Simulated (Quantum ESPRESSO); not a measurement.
Crystal: AlAs.

```
As Al
1.0
     0.00000    2.83040    2.83040
     2.83040    0.00000    2.83040
     2.83040    2.83040    0.00000
As Al
1 1
Direct
  0.75000 0.75000 0.75000
  0.00000 0.00000 0.00000
```

* Program: Quantum ESPRESSO 7.5
* Task: phonons
* Functional: rev-vdW-DF2
* Potentials or basis: PseudoDojo 0.4.1 SR PBE standard
* Cutoff: 1143 eV
* Density cutoff: 4572 eV
* k mesh: 6 × 6 × 6, shifted
* Occupations: fermi-dirac, width 0.05 eV
* Spin: no spin polarisation
* Mixing beta: 0.5
* Most SCF iterations: 120
* SCF threshold: 4e-10 Ry

The cell and the atoms were relaxed first, to 23.13 Å³/atom (a = 4.029 Å, b = 4.029 Å, c = 4.029 Å, α = 60.00°, β = 60.00°, γ = 60.00°), and the response was taken there.

The first run showed a gap, so the response started from a second, tighter run with fixed occupations.

The run gives a transverse optical frequency of 349 cm⁻¹, an electronic dielectric constant of 9.24 and Born charges of ±2.18 e.

What are the longitudinal frequency and the static dielectric constant?

The longitudinal mode lies at 386 cm⁻¹, 37 cm⁻¹ over the transverse one, and the static constant is 11.34. The two agree with the Lyddane-Sachs-Teller relation: (386/349)² = 1.22 and 11.34/9.24 = 1.23.

Caveat: the potentials were made for another functional, which shifts forces and pressure.

Time and hardware: the rev-vdW-DF2 phonon run behind this took 15 min of wall time on one thread of Arm Neoverse V2. The host was shared with other jobs.
